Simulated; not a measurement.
TaTi:

```
Ta Ti
1.0
     1.63288   -2.29749    0.00000
     1.63288    2.29749    0.00000
     0.00000    0.00000    4.68413
Ta Ti
1 1
Direct
  0.00000 0.00000 0.00000
  0.50000 0.50000 0.50000
```

The cell comes from a database or a generator and needn't be the stable form of this composition.

Program: an electronic-structure code. Alike in all runs: task band structure; no spin polarisation; cell as given; k mesh 10 × 10 × 6; smearing fermi-dirac 0.05 eV; basis error allowed 0.001 eV/atom.

**Question.** Order these runs on this cell by their pressure, lowest first.
A. level r2SCAN; potentials or basis all-electron LAPW, scalar-relativistic; cutoff (eV) 272
B. level LDA; potentials or basis all-electron LAPW, scalar-relativistic; cutoff (eV) 272
C. level PBEsol; potentials or basis all-electron LAPW, scalar-relativistic; cutoff (eV) 272
D. level PBEsol; potentials or basis all-electron LAPW, non-relativistic; cutoff (eV) 267

**Answer.** B (-9.2 GPa), C (-4.4 GPa), D (-1.6 GPa), A (-0.1 GPa).

Caveats: relativity is left out, which matters for the heavier elements (some runs).

Not every run made on this cell is shown here.

Timing: 4 timed runs behind this (inputs of 2 atoms) took 44 s to 1.8 min of wall time each, on one thread of Arm Neoverse V2 or Intel Xeon at 2.5 GHz (Skylake/Cascade Lake). The hosts were shared, so the times are rough. The program was a development build.
